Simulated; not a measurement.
## ZnO6I2 (P2_1): the band gap by level of theory

What experiment reports for this phase, and the runs try to reproduce:
- lattice constant a: 5.465 ± 0.004 Å (a, unique axis c setting; 300 K; powder XRD, Rietveld refinement; powder; room-temperature powder with preferred orientation; “Structural and vibrational study of Zn(IO3)2 combining high-pressure experiments and density-functional theory”, 2024, arxiv:2401.13452)
- lattice constant b: 10.952 ± 0.008 Å (b, unique axis c setting; 300 K; powder XRD, Rietveld refinement; powder; room-temperature powder with preferred orientation; “Structural and vibrational study of Zn(IO3)2 combining high-pressure experiments and density-functional theory”, 2024, arxiv:2401.13452)
- lattice constant c: 5.129 ± 0.004 Å (c, unique axis c setting; 300 K; powder XRD, Rietveld refinement; powder; room-temperature powder with preferred orientation; “Structural and vibrational study of Zn(IO3)2 combining high-pressure experiments and density-functional theory”, 2024, arxiv:2401.13452)

The calculated numbers come from a PAW code. The values are computed, non-magnetic.

Structure: ZnO6I2 (P2_1) from a database of computed structures, at its r2SCAN minimum. Space group P2_1 (No. 4), monoclinic; a = 5.494 Å, b = 5.173 Å, c = 9.419 Å, β = 90.5° in the conventional setting, 14.87 Å³ an atom. Zn has 6 O at 2.05–2.15 Å; I has 3 O at 1.82–1.83 Å; I has 3 O at 1.82 Å; O has 1 I at 1.82 Å and 1 Zn at 2.15 Å; O has 1 I at 1.82 Å and 1 Zn at 2.05 Å; O has 1 I at 1.82 Å and 1 Zn at 2.11 Å; O has 1 I at 1.82 Å and 1 Zn at 2.08 Å; O has 1 I at 1.83 Å and 1 Zn at 2.06 Å (further sites aren't listed).

```cif
data_structure
_symmetry_space_group_name_H-M 'P 1'
_symmetry_Int_Tables_number 1
_cell_length_a 5.4943
_cell_length_b 5.1732
_cell_length_c 9.4187
_cell_angle_alpha 90.000
_cell_angle_beta 90.464
_cell_angle_gamma 90.000
_cell_volume 267.70
loop_
_atom_site_label
_atom_site_type_symbol
_atom_site_fract_x
_atom_site_fract_y
_atom_site_fract_z
_atom_site_occupancy
Zn1 Zn 0.76884 0.07833 0.25502 1
Zn2 Zn 0.23116 0.57833 0.74498 1
I1 I 0.73697 0.51136 0.93317 1
I2 I 0.26303 0.01136 0.06683 1
I3 I 0.73018 0.99215 0.60046 1
I4 I 0.26982 0.49215 0.39954 1
O1 O 0.55338 0.30975 0.39641 1
O2 O 0.44662 0.80975 0.60359 1
O3 O 0.15071 0.36829 0.56601 1
O4 O 0.84929 0.86829 0.43399 1
O5 O 0.09272 0.29465 0.27617 1
O6 O 0.90728 0.79465 0.72383 1
O7 O 0.33802 0.80039 0.91885 1
O8 O 0.66198 0.30039 0.08115 1
O9 O 0.47047 0.86087 0.19472 1
O10 O 0.52953 0.36087 0.80528 1
O11 O 0.98728 0.84721 0.12486 1
O12 O 0.01272 0.34721 0.87514 1
```

Band edges at fixed r2SCAN geometry:

| level | k mesh | gap (eV) | kind | edges | least direct gap (eV) |
| --- | --- | --- | --- | --- | --- |
| PBE | 6×6×4 | 3.32 | indirect | C₂–Y₂ (0.67) → Y₂–Γ (0.30) | 3.37 |
| PBE+SOC | 6×6×4 | 3.26 | indirect | C₂–Y₂ (0.65) → (1/6, 1/3, 0) | 3.27 |
| r2SCAN | 6×6×4 | 3.71 | indirect | C₂–Y₂ (0.65) → (0.359, 0, -0.010) | 3.76 |
| HSE06 | 4×4×2 | 4.74 | indirect | C₂–Y₂ (0.65) → (0.359, 0, -0.010) | 4.78 |
| PBE0 | 4×4×2 | 5.49 | indirect | C₂–Y₂ (0.65) → (0.359, 0, -0.010) | 5.53 |

PBE: smearing of 0.02 eV; the others have fixed occupations.
Wave cutoffs: 420 eV, 500 eV (r2SCAN).
Points off the special ones are mesh points or PBE's searched band edges, reused at the other levels.

HSE06 gives an indirect gap of 4.74 eV, from C₂–Y₂ (0.65 of the way from C₂) to k = (0.359, 0, -0.010); the least direct gap is 4.78 eV at k = (0.359, 0, -0.010). Spin-orbit coupling changes the PBE gap by -0.06 eV, to 3.26 eV.

r2SCAN covers 28 % of the step from PBE to HSE06. For gaps to 0.1 eV, spin-orbit coupling (up to 0.10 eV here) has to be included. Direct and least gap lie within 0.04 eV at some levels, so the kind of gap isn't settled.

r2SCAN (ground state on 4×4×2): The clamped-ion dielectric constant comes out as a tensor with principal values 3.50, 4.03, 4.12. Born charges, averaged over directions: Zn +2.73, I +3.66 to +3.89, O -1.80 to -1.61 e. The program notes that the ground state's band table doesn't vouch for all the bands that the response reads.

Calculation and measurement side by side:
- Lattice constant a, measured 5.465 Å: PBE 5.557 (+1.7 %), r2SCAN 5.494 (+0.5 %).
- Lattice constant b, measured 10.952 Å: PBE 5.457 (-50.2 %), r2SCAN 5.173 (-52.8 %). A difference this large points to another setting of the axes or another phase.
- Lattice constant c, measured 5.129 Å: PBE 9.404 (+83.4 %), r2SCAN 9.419 (+83.6 %). A difference this large points to another setting of the axes or another phase.
The calculated lattice is static; the measured one holds thermal expansion and zero-point motion. Reports marked as nanostructured, strained, doped, implanted or mixed samples, and transport gaps, were set aside.

Only the levels marked +SOC include spin-orbit coupling.

Coordinates of k points refer to the reciprocal vectors of the primitive cell of the runs.

The meshes of the hybrids are coarse, so their gaps aren't converged to the digits shown.

Timing: 8 timed runs behind this (inputs of 18 atoms) needed 17 s to 4.1 min of wall time each (median 73 s), on one NVIDIA H100 GPU, with 2 threads of AMD EPYC 7R13 (Zen 3). For example: PBE band structure, 17 s; r2SCAN single point, 41 s; r2SCAN relaxation, 66 s; PBE relaxation, 80 s; HSE06 single point, 3.3 min; PBE0 single point, 4.1 min. The times give a sense of scale, and aren't a controlled comparison. The hosts were shared, and the program was a development build.
